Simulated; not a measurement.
Nb2AlC: experiment and calculation

**The experiment to reproduce.**

“Nickel-adsorbed two-dimensional Nb2C MXene for enhanced energy storage applications”, 2022, pmc:8981252 reports, for a powder of Nb2AlC: lattice constant c 13.83 Å.

The results are compared with them further down.

These are results of DFT r2SCAN, scalar-relativistic, plane waves, PAW, not measurements.

Settings: cutoff 500 eV, Γ-centred mesh 12×12×4 on the computed 8-atom cell, Gaussian smearing of 0.10 eV; no spin polarisation.

Relaxed structure, symmetry kept:

```cif
data_structure
_symmetry_space_group_name_H-M 'P6_3/mmc'
_symmetry_Int_Tables_number 194
_cell_length_a 3.1036
_cell_length_b 3.1036
_cell_length_c 13.9571
_cell_angle_alpha 90.000
_cell_angle_beta 90.000
_cell_angle_gamma 120.000
_cell_volume 116.43
loop_
_atom_site_label
_atom_site_type_symbol
_atom_site_symmetry_multiplicity
_atom_site_Wyckoff_symbol
_atom_site_fract_x
_atom_site_fract_y
_atom_site_fract_z
_atom_site_occupancy
Al1 Al 2 d 0.33333 0.66667 0.75000 1
Nb1 Nb 4 f 0.33333 0.66667 0.08942 1
C1 C 2 a 0.00000 0.00000 0.00000 1
```

| Property | Result |
| --- | --- |
| Space group | P6_3/mmc (No. 194) |
| Volume per atom | 98.2 bohr³ |
| Formation energy from the elements' standard states (uncorrected) | -0.598 eV/atom |
| Generalised Kohn–Sham band gap | none (metal) |
| Density of states at the Fermi level | 3.67 states/eV per cell |
| Löwdin character within 0.5 eV of the Fermi level | Nb 4d 85 % |
| Bulk modulus | 187 GPa |
| Its pressure derivative | 4.4 |
| Bader charges (e) | Al (2 in the cell) -0.28, Nb (4 in the cell) 1.06, C (2 in the cell) -1.84 |

Against the measured lattice constant c of Nb2AlC, 13.83 Å (powder; the paper above), the calculated 13.957 Å is off by +0.9 %. The calculation is for 0 K without zero-point motion.

Cost: 9 runs of about 33 core-minutes in all, on Oxide Virtual Turin-like Processor (Zen 5) (shared hosts).